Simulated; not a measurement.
SiO₂ under strain

All numbers below come from DFT LDA, scalar-relativistic, plane waves, PAW. Settings: 420 eV cutoff, 4×6×6 k-mesh, Gaussian smearing of 0.02 eV, no spin polarisation.

The relaxed crystal:

```yaml
crystal:
  lattice:
    - [8.25299, 0.00000, 0.00000]
    - [0.00000, 4.38129, 2.47879]
    - [0.00000, -4.38129, 2.47879]
  atoms:
    - { symbol: Si, position: [0.93736, 0.66900, 0.33996] }
    - { symbol: Si, position: [0.43736, 0.33996, 0.66900] }
    - { symbol: Si, position: [0.56264, 0.66900, 0.33996] }
    - { symbol: Si, position: [0.06264, 0.33996, 0.66900] }
    - { symbol: O, position: [0.00000, 0.60371, 0.60371] }
    - { symbol: O, position: [0.54309, 0.03207, 0.46431] }
    - { symbol: O, position: [0.25000, 0.26080, 0.57509] }
    - { symbol: O, position: [0.45691, 0.46431, 0.03207] }
    - { symbol: O, position: [0.75000, 0.57509, 0.26080] }
    - { symbol: O, position: [0.04309, 0.46431, 0.03207] }
    - { symbol: O, position: [0.50000, 0.60371, 0.60371] }
    - { symbol: O, position: [0.95691, 0.03207, 0.46431] }
```

Deformation: biaxial strain in the a-b plane, with the length and tilt of c and the atoms relaxed, all within the symmetry that the strain leaves. Energies are extrapolated to zero smearing. Gaps are Kohn–Sham gaps over the whole zone.

| strain (%) | ΔE (meV/atom) | a (Å) | b (Å) | c (Å) | gap (eV) |
| --- | --- | --- | --- | --- | --- |
| -2.0 | 2.7 | 8.088 | 4.933 | 5.051 | 5.74 |
| -1.0 | 0.7 | 8.170 | 4.984 | 5.039 | 5.69 |
| +0.0 | 0.0 | 8.253 | 5.034 | 5.034 | 5.63 |
| +1.0 | 0.7 | 8.336 | 5.084 | 5.031 | 5.56 |
| +2.0 | 2.8 | 8.418 | 5.135 | 5.037 | 5.49 |

What stiffness (1/V) d²E/dε² at zero strain does a cubic fit over all points give?

A cubic fit gives (1/V) d²E/dε² = 147 GPa at zero strain (twice the biaxial modulus).

How does the free axis c answer a small strain?

Between the innermost points its strain is -0.08 times the applied one.

How fast does the gap move with strain on either side?

-60 meV per percent on the compressed side and -63 meV per percent on the stretched side; it is direct at -1.0 %, indirect at zero and direct at +1.0 %.

This form isn't the usual stable structure of the compound.

Cost: 5 runs of about 15 core-minutes in all, on Intel Xeon 6975P-C (Granite Rapids) (shared hosts).